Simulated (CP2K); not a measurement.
# NaI under changes of volume

One of the cells (33.899 Å³/atom); the others are scaled copies at fixed shape and fractional positions:

```
CELL_PARAMETERS angstrom
4.57696 0.00000 0.00000
2.28848 3.96376 0.00000
2.28848 1.32125 3.73707
ATOMIC_POSITIONS crystal
I 0.50000 0.50000 0.50000
Na 0.00000 0.00000 0.00000
```

* Program: CP2K 2026.2
* Functional: PBE
* Potentials or basis: POTENTIAL_UZH I GTH-PBE-q7, Na GTH-PBE-q9; TZVP-MOLOPT-PBE-GTH basis
* Density cutoff: 18368 eV
* k mesh: 7 × 7 × 7
* Occupations: fermi-dirac, width 0.05 eV
* Spin: no spin polarisation

```csv
volume (Å³/atom),energy over the lowest point (meV/atom),pressure (GPa),gap on the mesh (eV)
31.865,19.13,2.0,3.80
32.543,11.73,1.5,3.74
33.221,6.76,1.1,3.69
33.899,?,?,?
34.577,0.82,0.4,3.58
35.255,0.00,0.0,3.53
35.933,0.40,-0.2,3.48
```

**Question.** What does the run at 33.899 Å³/atom give?

**Answer.** Energy over the lowest point 3.03 meV/atom; pressure 0.7 GPa; gap on the mesh 3.63 eV.

Worked out: A Birch-Murnaghan fit of order 3 (a polynomial in V^(-2/3)) to the other rows has its minimum at 35.38 Å³/atom with B0 = V·E''(V) = 14.0 GPa and B' = 5.3. It gives 2.99 meV/atom at 33.899 Å³/atom, against the run's 3.03, and -dE/dV = 0.7 GPa, against 0.7. A straight line through the other rows of the gap, of slope -2.66 eV per unit of ln V (its deformation potential), gives 3.63 eV, against the run's 3.63.

Energies are extrapolated to zero smearing.

Caveats: spin-orbit coupling is left out, which moves the levels of the heavy elements; the basis of atomic orbitals isn't converged, which shifts pressures, moduli and gaps.

Time and hardware: 7 timed runs behind this (PBE single point; inputs of 2 atoms) needed 16 to 22 s of wall time each (median 21 s), on one thread of Arm Neoverse V2. Launch command: `OMP_NUM_THREADS=1 cp2k.psmp -i nai_eos.inp -o nai_eos.out`. The hosts were shared with other jobs, which can slow a run.
